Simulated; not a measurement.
# Magnetic orders of Co₄N

Method: DFT PBE, scalar-relativistic, plane waves, PAW.

```
Co N
1.0
     3.70953    0.00000    0.00000
     0.00000    3.70953    0.00000
     0.00000    0.00000    3.70953
Co N
4 1
Direct
  0.50000 0.00000 0.00000
  0.00000 0.50000 0.00000
  0.00000 0.00000 0.50000
  0.50000 0.50000 0.50000
  0.00000 0.00000 0.00000
```

| Quantity | Value |
| --- | --- |
| plane-wave cutoff | 420 eV |
| Γ-centred k-mesh | 10×10×10 |
| occupation rule | Gaussian smearing, 0.1 eV |
| list of starting moments (μB, in atom order) | 3 3 3 3 0 |
| check for lower electronic states after the SCF | off |

Each order was relaxed in cell and atoms. Signs run over the atoms with starting moments. Site moments are spin moments in atom-centred spheres that scale with the neighbour distance. The states are those that the runs reached from these starts; a lower one can exist.

Q: Starts tried: no spin; ferromagnetic; antiferromagnetic in the cell, signs ++--. Which state comes out lowest, and what are the moments?

A: The lowest state is ferromagnetic, reached from the start “ferromagnetic” and the start “antiferromagnetic in the cell, signs ++--”, with site moments (μB) Co -1.40 (×3), Co -1.97, N -0.10.

| start | ends | energy above lowest (meV/atom) | site moments (μB) | gap on mesh (eV) | volume (Å³/atom) |
| --- | --- | --- | --- | --- | --- |
| no spin | non-magnetic | 190 | none over 0.05 | metal | 9.96 |
| ferromagnetic | ferromagnetic | 0.00 | Co +1.40 (×3), Co +1.97, N +0.10 | metal | 10.32 |
| antiferromagnetic in the cell, signs ++-- | ferromagnetic | 0.00 | Co -1.40 (×3), Co -1.97, N -0.10 | metal | 10.32 |

Cost: 3 runs of about 4 core-minutes in all, on Intel Xeon 6985P-C (Granite Rapids) (shared hosts).